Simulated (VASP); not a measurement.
# WS2 (P6_3/mmc) in VASP: notebook, part 3 of 3

VASP 6.6.1. Earlier steps stand in the parts before.

## 5. Relaxation of cell and atoms, PBE+D3(BJ)

This run uses another cell than the first one, of 17.45 Å³/atom, 0.956 times its volume.

Contents of INCAR:

```
SYSTEM = WS2
ALGO = Normal
EDIFF = 1E-7
EDIFFG = -0.005
ENCUT = 600
GGA = PE
IBRION = 2
ISIF = 3
ISMEAR = 0
IVDW = 12
KPAR = 2
LASPH = .True.
LCHARG = .False.
LREAL = .False.
LWAVE = .False.
NELM = 80
NSW = 90
PREC = Accurate
SIGMA = 0.03
```

Contents of KPOINTS:

```
k-points
0
Gamma
  12 12 3
  0 0 0
```

Contents of POSCAR:

```
WS2                                     
1.0
    3.1550962674     -0.0000000000     -0.0000000000
   -1.5775481337      2.7323935150      0.0000000000
   -0.0000000000      0.0000000000     12.1413694379
  W               S             
     2     4
Direct
     0.3333333300000021    0.6666666699999979    0.2500000000000000
     0.6666666699999979    0.3333333300000021    0.7500000000000000
     0.3333333300000021    0.6666666699999979    0.6203170162722264
     0.6666666699999979    0.3333333300000021    0.1203170162722267
     0.3333333300000021    0.6666666699999979    0.8796829837277736
     0.6666666699999979    0.3333333300000021    0.3796829837277734
```

Potentials or basis: VASP PAW PBE potentials, release 64 (W_sv, S).

The run is started by

```console
$ cat potpaw_PBE.64/W_sv/POTCAR potpaw_PBE.64/S/POTCAR > POTCAR
$ mpirun -np 2 vasp_std > vasp.out
```

OUTCAR:

```text
SYSTEM = WS2
   EDIFF = 1E-7
   EDIFFG = -0.005
   ENCUT = 600
   GGA = PE
   IBRION = 2
   ISIF = 3
   ISMEAR = 0
   IVDW = 12
   LASPH = .True.
   LREAL = .False.
   NELM = 80
   NSW = 90
   PREC = Accurate
 IVDW          = 12

 ion  position               nearest neighbor table
   1  0.333  0.667  0.250-   4 2.41   6 2.41   4 2.41   6 2.41   4 2.41   6 2.41
   2  0.667  0.333  0.750-   3 2.41   5 2.41   3 2.41   5 2.41   3 2.41   5 2.41
   3  0.333  0.667  0.620-   2 2.41   2 2.41   2 2.41
   4  0.667  0.333  0.120-   1 2.41   1 2.41   1 2.41
   5  0.333  0.667  0.880-   2 2.41   2 2.41   2 2.41
   6  0.667  0.333  0.380-   1 2.41   1 2.41   1 2.41

  LATTYP: Found a hexagonal cell.
 ALAT       =     3.1550962674
 C/A-ratio  =     3.8481771740

  Lattice vectors:

 A1 = (   3.1550962674,   0.0000000000,   0.0000000000)
 A2 = (  -1.5775481337,   2.7323935150,   0.0000000000)
 A3 = (   0.0000000000,   0.0000000000,  12.1413694379)

Analysis of symmetry for initial positions (statically):
=====================================================================
 Subroutine PRICEL returns:
 Original cell was already a primitive cell.

 Routine SETGRP: Setting up the symmetry group for a
 hexagonal supercell.

 Subroutine GETGRP returns: Found 24 space group operations
 (whereof 12 operations were pure point group operations)
 out of a pool of 24 trial point group operations.

The static configuration has the point symmetry D_3d.
 The point group associated with its full space group is D_6h.

Analysis of symmetry for dynamics (positions and initial velocities):
=====================================================================
 Subroutine PRICEL returns:
 Original cell was already a primitive cell.

 Routine SETGRP: Setting up the symmetry group for a
 hexagonal supercell.

 Subroutine GETGRP returns: Found 24 space group operations
 (whereof 12 operations were pure point group operations)
 out of a pool of 24 trial point group operations.

The dynamic configuration has the point symmetry D_3d.
 The point group associated with its full space group is D_6h.

 Subroutine INISYM returns: Found 24 space group operations
 (whereof 12 operations are pure point group operations),
 and found     1 'primitive' translations

----------------------------------------------------------------------------------------

                                     Primitive cell

  volume of cell :     104.6703

  direct lattice vectors                    reciprocal lattice vectors
     3.155096267  0.000000000  0.000000000     0.316947540  0.182989748  0.000000000
    -1.577548134  2.732393515  0.000000000     0.000000000  0.365979495  0.000000000
     0.000000000  0.000000000 12.141369438     0.000000000  0.000000000  0.082363032

  length of vectors
     3.155096267  3.155096264 12.141369438     0.365979495  0.365979495  0.082363032

  position of ions in fractional coordinates (direct lattice)
     0.333333330  0.666666670  0.250000000
     0.666666670  0.333333330  0.750000000
     0.333333330  0.666666670  0.620317016
     0.666666670  0.333333330  0.120317016
     0.333333330  0.666666670  0.879682984
     0.666666670  0.333333330  0.379682984

  ion indices of the primitive-cell ions
   primitive index   ion index
                 1           1
                 2           2
                 3           3
                 4           4
                 5           5
                 6           6

----------------------------------------------------------------------------------------

 KPOINTS: k-points

Automatic generation of k-mesh.
 Grid dimensions read from file:
 generate k-points for:   12   12    3

 Generating k-lattice:

  Cartesian coordinates                     Fractional coordinates (reciprocal lattice)
     0.026412295  0.015249146  0.000000000     0.083333333  0.000000000  0.000000000
     0.000000000  0.030498291  0.000000000     0.000000000  0.083333333  0.000000000
     0.000000000  0.000000000  0.027454344     0.000000000  0.000000000  0.333333333

  Length of vectors
     0.030498291  0.030498291  0.027454344

  Shift w.r.t. Gamma in fractional coordinates (k-lattice)
     0.000000000  0.000000000  0.000000000

 Subroutine IBZKPT returns following result:
 ===========================================

 Found     38 irreducible k-points:

 Following reciprocal coordinates:
            Coordinates               Weight
  0.000000  0.000000  0.000000      1.000000
  0.083333  0.000000  0.000000      6.000000
  0.166667  0.000000  0.000000      6.000000
  0.250000  0.000000  0.000000      6.000000
  0.333333  0.000000  0.000000      6.000000
  0.416667  0.000000  0.000000      6.000000
[... 16 lines left out ...]
  0.250000  0.000000  0.333333     12.000000
  0.333333  0.000000  0.333333     12.000000
 [... further k-points ...]
   k-points           NKPTS =     38   k-points in BZ     NKDIM =     38   number of bands    NBANDS=     31
   number of dos      NEDOS =    301   number of ions     NIONS =      6
   total plane-waves  NPLWV =  76832
   dimension x,y,z NGX =    28 NGY =   28 NGZ =   98
   dimension x,y,z NGXF=    56 NGYF=   56 NGZF=  196
   ions per type =               2   4
   NGX,Y,Z   is equivalent  to a cutoff of  14.75, 14.75, 13.42 a.u.
   NGXF,Y,Z  is equivalent  to a cutoff of  29.51, 29.51, 26.84 a.u.
 SYSTEM =  WS2
   PREC   = accura    normal or accurate (medium, high low for compatibility)
   ISTART =      0    job   : 0-new  1-cont  2-samecut
   ICHARG =      2    charge: 1-file 2-atom 10-const
   ISPIN  =      1    spin polarized calculation?
   LNONCOLLINEAR =      F non collinear calculations
   LSORBIT =      F    spin-orbit coupling
   LASPH  =      T    aspherical Exc in radial PAW
   ENCUT  =  600.0 eV  44.10 Ry    6.64 a.u.   6.30  6.30 24.25*2*pi/ulx,y,z
   NELM   =     80;   NELMIN=  2; NELMDL= -5     # of ELM steps
   EDIFF  = 0.1E-06   stopping-criterion for ELM
   LREAL  =      F    real-space projection
   EDIFFG = -.5E-02   stopping-criterion for IOM
   NSW    =     90    number of steps for IOM
   IBRION =      2    ionic relax: 0-MD 1-quasi-New 2-CG
   NFREE  =      1    steps in history (QN), initial steepest desc. (CG)
   ISIF   =      3    stress and relaxation
   ISYM   =      2    0-nonsym 1-usesym 2-fastsym
   POTIM  = 0.5000    time-step for ionic-motion
   TEBEG  =    0.0;   TEEND  =   0.0 temperature during run
   PSTRESS=    0.0 pullay stress
   NELECT =      52.0000    total number of electrons
   NUPDOWN=      -1.0000    fix difference up-down
   EMIN   =  10.00;   EMAX   =-10.00  energy-range for DOS
   EFERMI =   0.00;   METHOD = LEGACY
   ISMEAR =     0;   SIGMA  =   0.03  broadening in eV -4-tet -1-fermi 0-gaus
   EFERMI_NEDOS =   21; number of points for ismear=-14 and -15
   IALGO  =     38    algorithm
   IMIX   =      4    mixing-type and parameters
     AMIX     =   0.40;   BMIX     =  1.00
     AMIX_MAG =   1.60;   BMIX_MAG =  1.00
  volume/ion in A,a.u.               =      17.45       117.73
  Fermi-wavevector in a.u.,A,eV,Ry     =   1.296586  2.450193 22.873245  1.681136
  Thomas-Fermi vector in A             =   2.428033
   LORBIT       =      0    0 simple, 1 ext, 2 COOP (PROOUT), +10 PAW based schemes
   GGA     = PE    functional components
   LHFCALC =     F    Hartree Fock is set to
   AEXX    =    0.0000 exact exchange contribution
   IVDW    =    12    specifies the selected vdW correction
   LEPSILON=     F    determine dielectric tensor
   LRPA    =     F    only Hartree local field effects (RPA)
 conjugate gradient relaxation of ions
 non-spin polarized calculation
 Gauss-broadening in eV      SIGMA  =   0.03
  energy-cutoff  :      600.00
  volume of cell :      104.67
 maximum number of plane-waves:      3505
 NGX is ok and might be reduce to    28
   NGX = 13   NGY = 13   NGZ = 49

--------------------------------------- Ionic step        1  -------------------------------------------

 number of electron      51.9999997 magnetization

 Free energy of the ion-electron system (eV)
  ---------------------------------------------------
  ext. energy  EPLUGINS =         0.00000000
  ---------------------------------------------------
  free energy    TOTEN  =       -47.19272761 eV

  energy without entropy =      -47.19272761  energy(sigma->0) =      -47.19272761

------------------------ aborting loop because EDIFF is reached ----------------------------------------

 Edisp (eV)   -2.60890

 E8    (eV) :    -1.0964
[... 211 lines left out ...]
--------------------------------------- Ionic step        6  -------------------------------------------

 number of electron      51.9999997 magnetization

 Free energy of the ion-electron system (eV)
  ---------------------------------------------------
  ext. energy  EPLUGINS =         0.00000000
  ---------------------------------------------------
  free energy    TOTEN  =       -47.19125021 eV

  energy without entropy =      -47.19125021  energy(sigma->0) =      -47.19125021

 E-fermi :   7.9222     XC(G=0): -11.0776

 val. band max:        7.7282680090   @ k =   0.0000   0.0000   0.0000
 cond. band min:       8.6354270451   @ k =   0.1667   0.1667   0.0000
 fundamental gap:      0.9071590361
 Fermi energy:         7.9222058991

 k-point     1 :       0.0000    0.0000    0.0000
  band No.  band energies     occupation
      1     -66.9205      2.00000
      2     -66.9205      2.00000
      3     -31.1779      2.00000
      4     -31.1778      2.00000
      5     -30.9999      2.00000
      6     -30.9999      2.00000
[... 805 lines left out ...]
     30       9.8830      0.00000
     31      10.7613      0.00000

 [... further k-points ...]

------------------------ aborting loop because EDIFF is reached ----------------------------------------

 Edisp (eV)   -2.61040

 E8    (eV) :    -1.0970
[... 29 lines left out ...]
  FREE ENERGIE OF THE ION-ELECTRON SYSTEM (eV)
  ---------------------------------------------------
  free  energy   TOTEN  =       -49.8016493427 eV

  energy  without entropy=      -49.8016493427  energy(sigma->0) =      -49.80164934

 reached required accuracy - stopping structural energy minimisation
```

It took 5.3 min on 2 MPI ranks of AMD EPYC 7R43 (Zen 3), shared host; peak memory 0.3 GiB.

Results:

- Free energy: -49.8016 eV
- Relaxed volume: 17.44 Å³/atom
- Relaxed cell: a = 3.154 Å, b = 3.154 Å, c = 12.142 Å, α = 90.00°, β = 90.00°, γ = 120.00°
- Space group after relaxing (to 0.05 Å): P6_3/mmc (No. 194)
- Energy gained by relaxing: 0.0 meV/atom
- Ionic steps: 6
- Pressure after relaxing: 0.0 GPa
- Band gap on the k mesh: 0.91 eV, indirect (least direct gap 1.83 eV)
- Dispersion energy per atom: -0.435 eV

Final structure:
```yaml
crystal:
  lattice:
    - [3.15410, 0.00000, 0.00000]
    - [-1.57705, 2.73153, 0.00000]
    - [0.00000, 0.00000, 12.14229]
  atoms:
    - { symbol: W, position: [0.33333, 0.66667, 0.25000] }
    - { symbol: W, position: [0.66667, 0.33333, 0.75000] }
    - { symbol: S, position: [0.33333, 0.66667, 0.62030] }
    - { symbol: S, position: [0.66667, 0.33333, 0.12030] }
    - { symbol: S, position: [0.33333, 0.66667, 0.87970] }
    - { symbol: S, position: [0.66667, 0.33333, 0.37970] }
```

Caveat: spin-orbit coupling is left out, which moves the levels of the heavy elements; an odd mesh through Γ misses points on the zone boundary, where band edges often lie. PBE gaps usually lie below the measured ones, often by a third to a half.
